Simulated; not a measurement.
Debugging a convergence test of the plane-wave cutoff of ScCu, space group Pm-3m (the DFT code, driven from Python).

`run_ecut.py`
```python
'''Cutoff test for ScCu.'''

import csv

import dft as az

xtal = (
    az.Lattice.from_parameters(3.256, 3.256, 3.256, alpha=90.0, beta=90.0, gamma=90.0)
    .atom('Sc', [0.5, 0.5, 0.5])
    .atom('Cu', [0.0, 0.0, 0.0])
)

calc = (
    xtal.calculation()
    .kpoints(mesh=(8, 8, 8))
    .occupations(az.OccupationsMethod.FERMI_DIRAC)
    .functional('r2scan')
    .stress()
)

rows = []
for value in [250, 325, 400, 475, 550, 625]:
    data = calc.basis(value).run(cores=2, threads=1, pin='off').report
    rows.append((value, data['free_energy_ev'] / len(data['lattice']['sites']), data['n_iterations'], sum(data['stress_gpa'][i][i] for i in range(3)) / 3, data['n_pw']))

with open('ecut.csv', 'w', newline='') as handle:
    writer = csv.writer(handle)
    writer.writerow(['cutoff (eV)', 'F/atom (eV)', 'iterations', 'P (GPa)', 'plane waves'])
    writer.writerows([round(v, 5) if isinstance(v, float) else v for v in row] for row in rows)

# the last row is the reference
for row in rows[:-1]:
    shift = 1000 * (row[1] - rows[-1][1])
    print(f'{row[0]}: {shift:+.2f} meV/atom' + ('  (within 5 meV)' if abs(shift) < 5 else ''))
```

Running `python run_ecut.py` prints:
```text
Traceback (most recent call last):
  File "run_ecut.py", line 23, in <module>
    data = calc.basis(value).run(cores=2, threads=1, pin='off').report
           ~~~~~~~~~~~~~~~~~~~~~^^^^^^^^^^^^^^^^^^^^^^^^^^^^^^^
TypeError: Calculation.run() got an unexpected keyword argument 'cores'
```

Find the fault and give the corrected script.

The fault: run() has no such keyword. Mended:

```diff
--- before
+++ after
@@ -22,3 +22,3 @@
 for value in [250, 325, 400, 475, 550, 625]:
-    data = calc.basis(value).run(cores=2, threads=1, pin='off').report
+    data = calc.basis(value).run(threads=1, pin='off').report
     rows.append((value, data['free_energy_ev'] / len(data['lattice']['sites']), data['n_iterations'], sum(data['stress_gpa'][i][i] for i in range(3)) / 3, data['n_pw']))
```

With that change:

`python run_ecut.py` gives:
```text
DeckWarning: basis.ecutwfc = 250 eV is below the records' recommended 500 eV, and the density's cutoff is lower with it unless basis.ecutrho_ratio is high enough to keep the records' density cutoff: compare with a run at a higher cutoff
DeckWarning: basis.ecutwfc = 325 eV is below the records' recommended 500 eV, and the density's cutoff is lower with it unless basis.ecutrho_ratio is high enough to keep the records' density cutoff: compare with a run at a higher cutoff
DeckWarning: basis.ecutwfc = 400 eV is below the records' recommended 500 eV, and the density's cutoff is lower with it unless basis.ecutrho_ratio is high enough to keep the records' density cutoff: compare with a run at a higher cutoff
DeckWarning: basis.ecutwfc = 475 eV is below the records' recommended 500 eV, and the density's cutoff is lower with it unless basis.ecutrho_ratio is high enough to keep the records' density cutoff: compare with a run at a higher cutoff
250: +1364.92 meV/atom
325: +41.67 meV/atom
400: +6.60 meV/atom
475: +2.85 meV/atom  (within 5 meV)
550: +0.67 meV/atom  (within 5 meV)
```
(Warnings from the package without file and line.)

It writes `ecut.csv`:
```csv
cutoff (eV),F/atom (eV),iterations,P (GPa),plane waves
250,-4384.84464,10,-1.34799,305
325,-4386.1679,8,-1.67637,461
400,-4386.20297,8,-1.74929,619
475,-4386.20672,8,-1.71559,799
550,-4386.20889,8,-1.71012,1021
625,-4386.20957,8,-1.7184,1237
```

Caveats:
- Spin is left out of this run.
- For a metal this k-point mesh is coarse: on a finer one energies can move by several to tens of meV an atom and pressures by half a GPa or more, differences at one mesh by less.
- Pressure is positive in compression.
- The structure is a deposited one; some such entries were measured under pressure or heat, so a shift against it needn't be the functional's error alone.
- Shifts are counted from the last row, which is itself no proven limit.
- Timing: 22 s on 1 thread of Intel(R) Xeon(R) Platinum 8259CL CPU @ 2.50GHz (Skylake/Cascade Lake), with other jobs on the host, peak memory 0.53 GiB.
